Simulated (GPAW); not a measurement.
A run of GPAW 26.7.0 is set up as follows.

run.py

```python
from ase import Atoms
from ase.calculators.mixing import SumCalculator
from ase.filters import FrechetCellFilter
from ase.io import write
from ase.optimize import BFGS
from dftd4.ase import DFTD4
from gpaw import GPAW, PW, setup_paths

setup_paths.insert(0, '.')

atoms = Atoms(['Ni', 'Ni', 'Ni', 'Si'],
              cell=[[3.542, 0.0, 0.0],
                    [0.0, 3.542, 0.0],
                    [0.0, 0.0, 3.542]],
              scaled_positions=[[0.5, 0.5, 0.0],
                                [0.5, 0.0, 0.5],
                                [0.0, 0.5, 0.5],
                                [0.0, 0.0, 0.0]],
              pbc=True)
atoms.set_initial_magnetic_moments([1.0, 1.0, 1.0, 0.0])

calc = GPAW(mode=PW(600),
            xc='PBEsol',
            kpts={'size': (6, 6, 6), 'gamma': True},
            occupations={'name': 'fermi-dirac', 'width': 0.05},
            nbands=45,
            convergence={'density': 1e-05, 'forces': 0.0001},
            maxiter=150,
            txt='gpaw.txt')
atoms.calc = SumCalculator([calc, DFTD4(method='pbesol')])
opt = BFGS(FrechetCellFilter(atoms), trajectory='relax.traj', logfile='-')
done = opt.run(fmax=0.02, steps=60)
calc.write('gs.gpw')
write('result.traj', atoms)
print('Converged:', done)
print('Cell:', atoms.cell.cellpar().round(4))
print('Volume:', round(atoms.get_volume(), 4))
print(atoms.get_scaled_positions().round(5))
```

Potentials or basis: PAW data sets generated in the run's folder for this functional, pw.

Launch:

```console
$ gpaw-setup -f PBEsol Ni Si
$ OMP_NUM_THREADS=1 python run.py
```

What does it give for the band gap on the k mesh?

None (metal or under the smearing width).

What does it give for the dispersion energy per atom?

-0.294 eV.

Final structure:
```
CELL_PARAMETERS angstrom
3.45752 0.00000 0.00000
0.00000 3.45752 0.00000
0.00000 0.00000 3.45752
ATOMIC_POSITIONS crystal
Ni 0.50000 0.50000 0.00000
Ni 0.50000 0.00000 0.50000
Ni 0.00000 0.50000 0.50000
Si 0.00000 0.00000 0.00000
```

Caveat: each step starts from the last one's moments, so a moment once lost doesn't come back; the real-space grid changes only in steps as the cell moves.

Cost: the PBEsol+D4 cell relaxation behind this (4 atoms in its input) needed 3.4 min of wall time on one thread of Arm Neoverse V1. The host was shared, so the time is rough.
